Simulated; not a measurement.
**K as a substitutional atom in several crystals**

Calculated with a plane-wave PAW code (scalar-relativistic, PAW set soft_2), not measured. Atoms are relaxed in small periodic supercells at the host's cell. Distances are those to the atoms of the nearest element, out to 1.25 times the shortest (mean and range); atoms of other elements can lie among them. They are left out where the atom moved off its site or the cell is too small to hold the shell. Moments under 0.05 μB aren't shown.

| host | gap of the host (eV) | method | host atoms | nearest element, host → defect (Å) |
| --- | --- | --- | --- | --- |
| MgO (group 225), on Mg | 4.6 | PBEsol | 32 | 6 O: 2.11 → 2.28 |
| MgO (group 225), on Mg | 4.5 | PBE | 32 | 6 O: 2.13 → 2.31 |
| ZnS (group 216), on Zn | 2.1 | PBEsol | 32 | 4 S: 2.32 → 2.78 |
| ZnS (group 216), on Zn | 2.0 | PBE | 32 | 4 S: 2.36 → 2.81 |
| ZnSe (group 216), on Zn | 1.2 | PBEsol | 32 | 4 Se: 2.44 → 2.89 |
| ZnSe (group 216), on Zn | 1.2 | PBE | 32 | 4 Se: 2.48 → 2.94 |
| PbTe (group 225), on Pb | 0.8 | PBE | 32 | ? |
| PbTe (group 225), on Pb | 0.6 | PBEsol | 32 | 6 Te: 3.22 → 3.32 |

What does the calculation give for the withheld row?

nearest element, host → defect (Å): 6 Te: 3.28 → 3.39.

Caveats: atoms kept the symmetry of the start, so a distorted state could lie lower; the neutral cell holds a carrier in a band of the host; small cells.

Run times: 46 of the runs behind this took 0.63 s to 2.8 min of wall time each (median 5.6 s), on 8 threads of Arm Neoverse V1 or Arm Neoverse V2. For example: PBEsol cell relaxation (4 runs, 2 atoms), 1.3 to 2 s each; PBE relaxation (7 runs, 32 atoms), 4.7 s to 2.8 min each. This isn't a like-for-like benchmark. The machines were shared with other jobs. The program was a development build.
